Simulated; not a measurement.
# Cu (Copper): a jump of As, part 2 of 2

How high is the barrier in Cu (Copper) when As trades places with a neighbouring Cu vacancy? Supercell of 27 sites; relaxed ends, then a climbing-image band.

DFT PBE, scalar-relativistic, plane waves, PAW. Earlier steps stand in the parts before.

## Step 6: Nudged elastic band, a jump of 2.37 Å

The two ends are the relaxed cells above.

input.yaml reads:

```yaml
crystal:
  lattice:
    - [-5.444622383, -5.444622383, 0.0]
    - [0.0, -5.444622383, 5.444622383]
    - [-5.444622383, 0.0, 5.444622383]
  atoms:
    - { symbol: As, position: [0.653660429, 0.0, 0.0] }
    - { symbol: Cu, position: [0.002754063, 0.0, 0.0] }
    - { symbol: Cu, position: [0.6676025922, 0.3366704535, -4.381e-06] }
    - { symbol: Cu, position: [0.3299195773, 0.3343085864, 0.0003681413] }
    - { symbol: Cu, position: [0.0038440651, 0.3293546416, -8.78299e-05] }
    - { symbol: Cu, position: [0.664596305, 0.6656914136, -0.0003681413] }
    - { symbol: Cu, position: [0.3331108768, 0.6706453584, 8.78299e-05] }
    - { symbol: Cu, position: [0.0042686646, 0.6633295465, 4.381e-06] }
    - { symbol: Cu, position: [0.6676025922, -4.381e-06, 0.3366704535] }
    - { symbol: Cu, position: [0.3299195773, 0.0003681413, 0.3343085864] }
    - { symbol: Cu, position: [0.0038440651, -8.78299e-05, 0.3293546416] }
    - { symbol: Cu, position: [0.6674803565, 0.3330279823, 0.3330279823] }
    - { symbol: Cu, position: [0.332592168, 0.3347364182, 0.3347364182] }
    - { symbol: Cu, position: [0.0001640994, 0.3327997186, 0.3327997186] }
    - { symbol: Cu, position: [0.6665964211, 0.6634755215, 0.3365244785] }
    - { symbol: Cu, position: [0.3326798909, 0.667892894, 0.332107106] }
    - { symbol: Cu, position: [1.0017069512, 0.6663712802, 0.3336287198] }
    - { symbol: Cu, position: [0.664596305, -0.0003681413, 0.6656914136] }
    - { symbol: Cu, position: [0.3331108768, 8.78299e-05, 0.6706453584] }
    - { symbol: Cu, position: [0.0042686646, 4.381e-06, 0.6633295465] }
    - { symbol: Cu, position: [0.6665964211, 0.3365244785, 0.6634755215] }
    - { symbol: Cu, position: [0.3326798909, 0.332107106, 0.667892894] }
    - { symbol: Cu, position: [1.0017069512, 0.3336287198, 0.6663712802] }
    - { symbol: Cu, position: [0.6657635366, 0.6672002814, 0.6672002814] }
    - { symbol: Cu, position: [0.3335363212, 0.6669720177, 0.6669720177] }
    - { symbol: Cu, position: [0.0020650045, 0.6652635818, 0.6652635818] }
basis:
  ecutwfc: 420
  xc_grid: 2
kpoints:
  mp_grid: { grid: [4, 4, 4], shift: [0.0, 0.0, 0.0] }
hamiltonian:
  xc: pbe
scf:
  occupations: { method: gaussian, width: 0.1 }
output:
  forces: true
neb:
  images: 5
  f_tol: 0.05
  max_iterations: 70
  order_check: false
  final_atoms:
    - { symbol: As, position: [0.3463397195, 0.0, 0.0] }
    - { symbol: Cu, position: [-0.0027538202, 0.0, 0.0] }
    - { symbol: Cu, position: [0.666889169, 0.329354563, -8.7877e-05] }
    - { symbol: Cu, position: [0.3354036646, 0.334308656, 0.0003681821] }
    - { symbol: Cu, position: [-0.0042686139, 0.3366704651, -4.3942e-06] }
    - { symbol: Cu, position: [0.6700805027, 0.665691344, -0.0003681821] }
    - { symbol: Cu, position: [0.332397457, 0.6633295349, 4.3942e-06] }
    - { symbol: Cu, position: [-0.0038441449, 0.670645437, 8.7877e-05] }
    - { symbol: Cu, position: [0.666889169, -8.7877e-05, 0.329354563] }
    - { symbol: Cu, position: [0.3354036646, 0.0003681821, 0.334308656] }
    - { symbol: Cu, position: [-0.0042686139, -4.3942e-06, 0.3366704651] }
    - { symbol: Cu, position: [0.666463662, 0.333027958, 0.333027958] }
    - { symbol: Cu, position: [0.3342364212, 0.332799736, 0.332799736] }
    - { symbol: Cu, position: [-0.002065049, 0.334736399, 0.334736399] }
    - { symbol: Cu, position: [0.6673199936, 0.6678928947, 0.3321071053] }
    - { symbol: Cu, position: [0.3334035453, 0.6634754919, 0.3365245081] }
    - { symbol: Cu, position: [0.9982930163, 0.666371259, 0.333628741] }
    - { symbol: Cu, position: [0.6700805027, -0.0003681821, 0.665691344] }
    - { symbol: Cu, position: [0.332397457, 4.3942e-06, 0.6633295349] }
    - { symbol: Cu, position: [-0.0038441449, 8.7877e-05, 0.670645437] }
    - { symbol: Cu, position: [0.6673199936, 0.3321071053, 0.6678928947] }
    - { symbol: Cu, position: [0.3334035453, 0.3365245081, 0.6634754919] }
    - { symbol: Cu, position: [0.9982930163, 0.333628741, 0.666371259] }
    - { symbol: Cu, position: [0.6674077491, 0.665263601, 0.665263601] }
    - { symbol: Cu, position: [0.3325195779, 0.666972042, 0.666972042] }
    - { symbol: Cu, position: [-0.0001641068, 0.667200264, 0.667200264] }
```

Started as:

```sh
$ dft run input.yaml --threads 4 --pin off --max-ram 10240MiB --backend cpu --events-out ev --progress --plain --runs-dir out
```

The program printed, shortened:

```text
Warning: neb: disabling space-group detection — the band's intermediate images generally break the endpoint symmetry, so no spatial operation reduces the k-mesh or symmetrises the density, except that a semilocal band can use its path's symmetry ahead of convergence; time reversal is [...]
Warning: RAYON_NUM_THREADS=4 ignored (pool sized by the plan → 4); use --threads N
[...]
Pseudopotentials: kind: paw
Pseudopotential: As, paw, valence charge 15, recommended cutoff 420 eV (normal), As.paw
Pseudopotential: Cu, paw, valence charge 19, recommended cutoff 420 eV (normal), Cu.paw
Functional definition: PBE
[...]
NEB image 0
Crystal: 26 atoms, lattice volume = 322.800 Å³
Basis set: ecut = 420 eV, 6303 PW (Γ), exchange–correlation on 108×108×108 points (8 copies of the dense FFT grid, shifted against one another)
Bands: 294, of which v1, the nominal top of the filled ones, is band 245 counted from 1 (244 counted from 0)
Symmetry: 1 space group operations
k-points: 36 of 64 (time reversal used)
[...]
SCF iter   1: F=—  HF=-170484.461646 eV  |F-HF|=—  |Δ(HF+E_count)|=         —  Δρ=2.45e-3  dr2=1.86e-2  ethr=1.77e-3  ⟨swp⟩=5.0  Hψ=34343  notcnv=0  defer=662
[...]
NSCF: frozen V_eff on 36 k-points
NEB image 6
[...]
NSCF: frozen V_eff on 36 k-points
NEB end point (image 0): max|allowed force component| = 2.602e-3 eV/Å (the criterion of neb.relax_end_points is 1.000e-2)
NEB end point (image 6): max|allowed force component| = 2.601e-3 eV/Å (the criterion of neb.relax_end_points is 1.000e-2)
NEB image 1
[...]
NEB image 2
[...]
NEB image 3
[...]
SCF iter   2: F=—  HF=-170483.581202 eV  |F-HF|=—  |Δ(HF+E_count)|=   1.95e-4  Δρ=1.03e-3  dr2=6.48e-3  ethr=3.27e-6  ⟨swp⟩=2.0  Hψ=15345  notcnv=0  defer=762
```

## Step 7: The log goes on: climbing-image band for the jump of As by 2.37 Å

The log, continued, shortened:

```text
SCF iter   3: F=—  HF=-170483.580554 eV  |F-HF|=—  |Δ(HF+E_count)|=   6.48e-4  Δρ=6.11e-4  dr2=2.09e-3  ethr=1.32e-6  ⟨swp⟩=2.0  Hψ=14278  notcnv=0  defer=762
[...]
NEB image 4
[...]
NEB image 5
[...]
SCF iter   9: F=-170484.234047 eV  HF=-170484.234047 eV  |F-HF|=2.65e-8  |Δ(HF+E_count)|=   9.40e-9  Δρ=3.51e-6  dr2=2.93e-8  ethr=2.04e-11  ⟨swp⟩=3.9  Hψ=32801  notcnv=0
[...]
NEB iter   1: max|band force component| = 1.081e0 eV/Å  barrier→ = 0.8797 eV  barrier← = 0.8797 eV  Δτ_max = 0.0474 Å  (63 SCF iters)
[...]
NEB iter   3: max|band force component| = 1.354e-1 eV/Å  barrier→ = 0.5008 eV  barrier← = 0.5008 eV  CI = image 3  Δτ_max = 0.0224 Å  (48 SCF iters)
[...]
NEB iter   4: max|band force component| = 1.703e-2 eV/Å  barrier→ = 0.4925 eV  barrier← = 0.4925 eV  CI = image 3  Δτ_max = 0.0000 Å  (38 SCF iters)
SCF converged after 8 iterations
Free energy (F): -170483.967220 eV
[...]
    - { symbol: Cu, position: [0.3370165531307018, 0.6706843314309165, 0.32931566875198187] }
    - { symbol: Cu, position: [1.000000002847496, 0.6677468053777853, 0.33225319387507407] }
    - { symbol: Cu, position: [0.6813361366112531, -0.009239463493940392, 0.6465671858280673] }
    - { symbol: Cu, position: [0.3324132284349128, 0.0008644728290785886, 0.6742018454011909] }
    - { symbol: Cu, position: [-0.007479551717239907, 0.0008644767496961414, 0.6742018509617363] }
    - { symbol: Cu, position: [0.6629834428126845, 0.329315670260756, 0.6706843290399191] }
    - { symbol: Cu, position: [0.33701655349442783, 0.32931566881933666, 0.6706843298182856] }
    - { symbol: Cu, position: [1.0000000033964296, 0.3322531940353074, 0.6677468040714892] }
    - { symbol: Cu, position: [0.6659022667612111, 0.6618108272537195, 0.661810826687079] }
    - { symbol: Cu, position: [0.3307148183768873, 0.669285179643589, 0.6692851796571302] }
    - { symbol: Cu, position: [0.01047607671947881, 0.6618108289507012, 0.6618108282606632] }
```

Run time: 41 min. Hardware: 4 threads of Intel Xeon Platinum 8259CL at 2.50GHz (Skylake/Cascade Lake), shared host; peak memory 9.6 GiB.

## Step 8: The band, image by image

The 5 inner images lie between the fixed ends 0 and 6. Energy is taken from image 0, and the path length is the program's own coordinate along the band.

```
image  path (Å)  energy (eV)     As1 x y z (Å)  band force (eV/Å)
    0     0.000       0.0000  -3.56 -3.56 0.00                  -
    1     0.420       0.1161  -3.31 -3.31 0.00              0.009
    2     0.840       0.3606  -3.02 -3.02 0.00              0.011
   3*     1.260       0.4925  -2.72 -2.72 0.00              0.017
    4     1.680       0.3606  -2.42 -2.42 0.00              0.011
    5     2.100       0.1161  -2.13 -2.13 0.00              0.009
    6     2.521       0.0000  -1.89 -1.89 0.00                  -
```

The star marks the climbing image.

image, energy (eV) and a bar:
```
        0      0.000 
        1      0.116 #######
        2      0.361 ######################
        3      0.493 ##############################
        4      0.361 ######################
        5      0.116 #######
        6      0.000
```

How the highest energy settled:

```
iteration  highest image above image 0 (eV)  largest band force (eV/Å)
        1                            0.8797                      1.081
        2                            0.6748                      0.668
        3                            0.5008                      0.135
        4                            0.4925                      0.017
```

The band as a trajectory file:

```xyz
26
Lattice="-5.445 -5.445 0.000 0.000 -5.445 5.445 -5.445 0.000 5.445" Properties=species:S:1:pos:R:3 pbc="T T T" image=0 dE=0.0000
As   -3.559   -3.559    0.000
Cu   -0.015   -0.015    0.000
Cu   -3.635   -5.468    1.833
Cu   -1.798   -3.616    1.822
Cu   -0.020   -1.814    1.793
Cu   -3.616   -7.243    3.622
Cu   -1.814   -5.465    3.652
Cu   -0.023   -3.635    3.612
Cu   -5.468   -3.635    1.833
Cu   -3.616   -1.798    1.822
Cu   -1.814   -0.020    1.793
Cu   -5.447   -5.447    3.626
Cu   -3.633   -3.633    3.645
Cu   -1.813   -1.813    3.624
Cu   -5.462   -7.242    5.445
Cu   -3.620   -5.448    5.445
Cu   -7.270   -9.082    5.445
Cu   -7.243   -3.616    3.622
Cu   -5.465   -1.814    3.652
Cu   -3.635   -0.023    3.612
Cu   -7.242   -5.462    5.445
Cu   -5.448   -3.620    5.445
Cu   -9.082   -7.270    5.445
Cu   -7.257   -7.257    7.265
Cu   -5.447   -5.447    7.263
Cu   -3.633   -3.633    7.244
26
Lattice="-5.445 -5.445 0.000 0.000 -5.445 5.445 -5.445 0.000 5.445" Properties=species:S:1:pos:R:3 pbc="T T T" image=1 dE=0.1161
As   -3.310   -3.310    0.000
Cu   -0.016   -0.016    0.000
Cu   -3.630   -5.431    1.782
Cu   -1.777   -3.621    1.910
Cu   -0.028   -1.814    1.785
Cu   -3.621   -7.222    3.534
Cu   -1.814   -5.472    3.659
Cu    0.014   -3.630    3.663
Cu   -5.431   -3.630    1.782
Cu   -3.621   -1.777    1.910
Cu   -1.814   -0.028    1.785
Cu   -5.446   -5.446    3.605
Cu   -3.655   -3.655    3.666
Cu   -1.800   -1.800    3.660
Cu   -5.439   -7.243    5.445
Cu   -3.628   -5.478    5.445
Cu   -7.274   -9.094    5.445
Cu   -7.222   -3.621    3.534
Cu   -5.472   -1.814    3.659
Cu   -3.630    0.014    3.663
Cu   -7.243   -5.439    5.445
Cu   -5.478   -3.628    5.445
Cu   -9.094   -7.274    5.445
Cu   -7.245   -7.245    7.229
Cu   -5.446   -5.446    7.284
Cu   -3.655   -3.655    7.223
26
Lattice="-5.445 -5.445 0.000 0.000 -5.445 5.445 -5.445 0.000 5.445" Properties=species:S:1:pos:R:3 pbc="T T T" image=2 dE=0.3606
As   -3.021   -3.021    0.000
Cu   -0.011   -0.011    0.000
Cu   -3.631   -5.414    1.767
Cu   -1.773   -3.638    1.958
Cu   -0.034   -1.815    1.777
Cu   -3.638   -7.217    3.486
Cu   -1.815   -5.478    3.668
Cu    0.031   -3.631    3.678
Cu   -5.414   -3.631    1.767
Cu   -3.638   -1.773    1.958
Cu   -1.815   -0.034    1.777
Cu   -5.446   -5.446    3.601
Cu   -3.661   -3.661    3.678
Cu   -1.790   -1.790    3.677
Cu   -5.418   -7.256    5.445
Cu   -3.630   -5.489    5.445
Cu   -7.266   -9.091    5.445
Cu   -7.217   -3.638    3.486
Cu   -5.478   -1.815    3.668
Cu   -3.631    0.031    3.678
Cu   -7.256   -5.418    5.445
Cu   -5.489   -3.630    5.445
Cu   -9.091   -7.266    5.445
Cu   -7.235   -7.235    7.212
Cu   -5.446   -5.446    7.288
Cu   -3.661   -3.661    7.211
26
Lattice="-5.445 -5.445 0.000 0.000 -5.445 5.445 -5.445 0.000 5.445" Properties=species:S:1:pos:R:3 pbc="T T T" image=3 dE=0.4925
As   -2.722   -2.722    0.000
Cu    0.000    0.000    0.000
Cu   -3.630   -5.409    1.769
Cu   -1.785   -3.659    1.975
Cu   -0.036   -1.815    1.769
Cu   -3.659   -7.230    3.470
Cu   -1.815   -5.481    3.675
Cu    0.036   -3.630    3.675
Cu   -5.409   -3.630    1.769
Cu   -3.659   -1.785    1.975
Cu   -1.815   -0.036    1.769
Cu   -5.445   -5.445    3.601
Cu   -3.660   -3.660    3.683
Cu   -1.784   -1.784    3.683
Cu   -5.403   -7.261    5.445
Cu   -3.628   -5.487    5.445
Cu   -7.254   -9.080    5.445
Cu   -7.230   -3.659    3.470
Cu   -5.481   -1.815    3.675
Cu   -3.630    0.036    3.675
Cu   -7.261   -5.403    5.445
Cu   -5.487   -3.628    5.445
Cu   -9.080   -7.254    5.445
Cu   -7.229   -7.229    7.207
Cu   -5.445   -5.445    7.288
Cu   -3.660   -3.660    7.207
26
Lattice="-5.445 -5.445 0.000 0.000 -5.445 5.445 -5.445 0.000 5.445" Properties=species:S:1:pos:R:3 pbc="T T T" image=4 dE=0.3606
As   -2.424   -2.424    0.000
Cu    0.011    0.011    0.000
Cu   -3.630   -5.411    1.777
Cu   -1.807   -3.672    1.958
Cu   -0.031   -1.814    1.767
Cu   -3.672   -7.251    3.486
Cu   -1.814   -5.475    3.678
Cu    0.034   -3.630    3.668
Cu   -5.411   -3.630    1.777
Cu   -3.672   -1.807    1.958
Cu   -1.814   -0.031    1.767
Cu   -5.443   -5.443    3.601
Cu   -3.654   -3.654    3.677
Cu   -1.783   -1.783    3.678
Cu   -5.400   -7.260    5.445
Cu   -3.633   -5.471    5.445
Cu   -7.243   -9.068    5.445
Cu   -7.251   -3.672    3.486
Cu   -5.475   -1.814    3.678
Cu   -3.630    0.034    3.668
Cu   -7.260   -5.400    5.445
Cu   -5.471   -3.633    5.445
Cu   -9.068   -7.243    5.445
Cu   -7.228   -7.228    7.211
Cu   -5.443   -5.443    7.288
Cu   -3.654   -3.654    7.212
26
Lattice="-5.445 -5.445 0.000 0.000 -5.445 5.445 -5.445 0.000 5.445" Properties=species:S:1:pos:R:3 pbc="T T T" image=5 dE=0.1161
As   -2.135   -2.135    0.000
Cu    0.016    0.016    0.000
Cu   -3.630   -5.417    1.785
Cu   -1.823   -3.668    1.910
Cu   -0.014   -1.814    1.782
Cu   -3.668   -7.268    3.534
Cu   -1.814   -5.458    3.663
Cu    0.028   -3.630    3.659
Cu   -5.417   -3.630    1.785
Cu   -3.668   -1.823    1.910
Cu   -1.814   -0.014    1.782
Cu   -5.443   -5.443    3.605
Cu   -3.644   -3.644    3.660
Cu   -1.790   -1.790    3.666
Cu   -5.411   -7.261    5.445
Cu   -3.646   -5.450    5.445
Cu   -7.240   -9.060    5.445
Cu   -7.268   -3.668    3.534
Cu   -5.458   -1.814    3.663
Cu   -3.630    0.028    3.659
Cu   -7.261   -5.411    5.445
Cu   -5.450   -3.646    5.445
Cu   -9.060   -7.240    5.445
Cu   -7.235   -7.235    7.223
Cu   -5.443   -5.443    7.284
Cu   -3.644   -3.644    7.229
26
Lattice="-5.445 -5.445 0.000 0.000 -5.445 5.445 -5.445 0.000 5.445" Properties=species:S:1:pos:R:3 pbc="T T T" image=6 dE=0.0000
As   -1.886   -1.886    0.000
Cu    0.015    0.015    0.000
Cu   -3.630   -5.424    1.793
Cu   -1.828   -3.646    1.822
Cu    0.023   -1.810    1.833
Cu   -3.646   -7.273    3.622
Cu   -1.810   -5.421    3.612
Cu    0.020   -3.630    3.652
Cu   -5.424   -3.630    1.793
Cu   -3.646   -1.828    1.822
Cu   -1.810    0.023    1.833
Cu   -5.442   -5.442    3.626
Cu   -3.632   -3.632    3.624
Cu   -1.811   -1.811    3.645
Cu   -5.442   -7.270    5.445
Cu   -3.648   -5.428    5.445
Cu   -7.252   -9.063    5.445
Cu   -7.273   -3.646    3.622
Cu   -5.421   -1.810    3.612
Cu   -3.630    0.020    3.652
Cu   -7.270   -5.442    5.445
Cu   -5.428   -3.648    5.445
Cu   -9.063   -7.252    5.445
Cu   -7.256   -7.256    7.244
Cu   -5.442   -5.442    7.263
Cu   -3.632   -3.632    7.265
```

## Step 9: Outcome

The summary covers parts 1 to 2.

| quantity | value |
| --- | --- |
| barrier forwards | 0.493 eV |
| barrier backwards | 0.493 eV |
| second end relative to first | 0.000 eV |
| highest image | 3 of 0 to 6, climbing |
| band iterations | 4 |
| neighbours of As at the start; at the top | 4 Cu at 2.53 Å, 2 Cu at 2.59 Å, 4 Cu at 2.65 Å, 1 Cu at 2.69 Å; 4 Cu at 2.38 Å, 4 Cu at 2.83 Å |

The barrier from the first end is 0.49 eV, 19 times kT at 300 K, which at an assumed attempt frequency of 10^13 s⁻¹ means a rate near 10^5 s⁻¹. The two ends lie within 1 meV of each other. The input switches the test of curvatures off, so the top was not shown to be a first-order saddle. The top still moved by 8 meV in the last iteration, which bounds the digits to trust. In a cell of 27 sites the barrier is good to about a tenth of an eV.
